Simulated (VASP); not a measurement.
Input of a VASP 6.6.1 run:

INCAR

```
SYSTEM = MoW
  ALGO = Fast
  EDIFF = 1E-6
  ENCUT = 520
  GGA = PS
  ISIF = 2
  ISMEAR = 0
  LASPH = .True.
  LCHARG = .False.
  LREAL = .False.
  LWAVE = .False.
  NBANDS = 21
  NELM = 100
  PREC = Accurate
  SIGMA = 0.1
```

Contents of KPOINTS:

```
k-points
0
Gamma
  16 16 10
  0 0 0
```

File POSCAR:

```
MoW
1.0
    1.5712258609     -2.2217726569      0.0000000000
    1.5712258609      2.2217726569      0.0000000000
    0.0000000000      0.0000000000      4.4443812030
Mo W
1 1
Direct
    0.0000000000      0.0000000000      0.0000000000
    0.5000000000      0.5000000000      0.5000000000
```

Potentials or basis: VASP PAW PBE potentials, release 64 (Mo_sv, W_sv).

The run is started by

```console
$ cat potpaw_PBE.64/Mo_sv/POTCAR potpaw_PBE.64/W_sv/POTCAR > POTCAR
$ mpirun -np 1 vasp_std > vasp.out
```

Question: Estimate the band gap on the k mesh.

Answer: None (metal or under the smearing width).

Question: Predict the pressure.

Answer: 0.6 GPa.

Caveat: the PAW data sets were made with another functional, which shifts forces and pressure a little. The run has no spin-orbit coupling, so splittings on W are missing.

The PBEsol single point behind this (2 atoms in its input) took 1.7 min (wall time) on one MPI rank of Intel Xeon Platinum 8559C (Emerald Rapids). The host was shared with other jobs, which can slow a run.
